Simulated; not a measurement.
Runs of the program on CaNi3. It takes space group R-3m (No. 166, trigonal). Conventional cell: a = 4.977 Å, b = 4.977 Å, c = 23.991 Å, α = 90.00°, β = 90.00°, γ = 120.00°. Ni (site symmetry -3m) is surrounded by 6 Ni at 2.50 Å. Around Ni (site symmetry 3m) lie 6 Ni at 2.41 to 2.43 Å. Ni (site symmetry m) is surrounded by 7 Ni at 2.41 to 2.50 Å. Around Ca (site symmetry -3m) lie 18 Ni at 2.87 to 3.16 Å. Ca (site symmetry 3m) is surrounded by 12 Ni at 2.87 to 3.05 Å and 3 Ca at 3.14 Å. The cell is a database's computed one.

```csv
task,level,cell,points for each segment of the path,gap on the mesh (eV),pressure (GPa),moment (μB),relaxed volume (Å³/atom),largest force (eV/Å)
relaxation of cell and atoms,PBEsol+D4,relaxed,-,-,0.0,2.07,13.65,-
band structure,PBEsol,as given,10,none,(c),2.29,-,0.08
band structure,RPBE,as given,10,none,6.7,(d),-,0.05
relaxation of cell and atoms,BLYP+D3(BJ),relaxed,-,-,0.0,(a),13.79,-
relaxation of cell and atoms,PBEsol,relaxed,-,-,0.0,2.16,(b),-
```

Alike in all rows: potentials or basis built-in PAW; spin collinear, ferromagnetic start; k mesh 6 × 6 × 6; cutoff (eV) 420; smearing fermi-dirac 0.05 eV.

Estimate the missing entries.

(a) 1.99; (b) 13.88; (c) -3.4; (d) 2.42.

Caveats: the PAW data sets come from PBE, with cores solved anew for the run's functional, which leaves a small shift of forces and pressure; the plane-wave basis is chosen anew once the cell has moved, so the energies of steps on either side of that aren't comparable (some runs).

A gap of «none» marks a metal or a gap under the smearing width.

Runs at the PBE level aren't shown here.

Wall time of the runs with 12 atoms in the input: PBEsol band structure, 2.9 min; RPBE band structure, 3.4 min; BLYP+D3(BJ) cell relaxation, 4.5 min; PBEsol+D4 cell relaxation, 4.8 min; PBEsol cell relaxation, 5.4 min. They ran on 4 threads of Intel Xeon at 2.5 GHz (Skylake/Cascade Lake). Each time covers all that its run computed. The hosts were shared with other jobs. The program was a development build.
